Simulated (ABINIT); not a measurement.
# Te2Pd (Merenskyite) in ABINIT: convergence with cutoff

The system is Te2Pd (Merenskyite).

```xyz
3
Lattice="4.0365 0.0000 0.0000 -2.0183 3.4957 0.0000 0.0000 0.0000 5.1262" Properties=species:S:1:pos:R:3 pbc="T T T"
Te    2.0183    1.1652    3.8446
Te    0.0000    2.3305    1.2815
Pd    0.0000    0.0000    0.0000
```

* Program: ABINIT 10.8.3 (patched build)
* Task: single point
* Functional: LDA
* Potentials or basis: HGH LDA
* Cutoff: 408 eV
* k mesh: 8 × 8 × 5
* Occupations: gaussian, width 0.05 eV
* Spin: no spin polarisation

These are the settings of the first run; the series varies cutoff, with any setting tied to it.

Hardware: 1 thread of Arm Neoverse V2 (shared host).

```
 cutoff  energy less the tightest run, at zero smearing (meV/atom)  largest force (eV/Å)  SCF cycles  CPU time (s)  peak memory (GiB)
  15 Ha                                                    4578.18                 0.686          14            27               0.07
  19 Ha                                                    1269.58                 0.741          14            35               0.07
  23 Ha                                                     324.36                 0.747          14            52               0.08
26.5 Ha                                                      93.36                 0.752          14            61               0.09
32.5 Ha                                                       9.51                 0.753          14            82                0.1
  38 Ha                                                       0.92                 0.754          14           110               0.12
43.5 Ha                                                       0.06                 0.754          14           140               0.14
51.5 Ha                                                       0.01                 0.754          14           180               0.16
  61 Ha                                                       0.00                 0.754          14           240                0.2
```

Against the tightest run, the energy stays within 1 meV/atom from 38 Ha on; the largest force stays within 0.005 eV/Å from 26.5 Ha on. The tightest run that finished is the yardstick and may itself not be fully converged.

Caveat, for the tightest run too: the cell's inner coordinates are idealised or old, which leaves forces on the atoms; HGH potentials are hard and often keep d shells in the core, so these values are rough. The run has no spin-orbit coupling, so splittings on Te are missing.
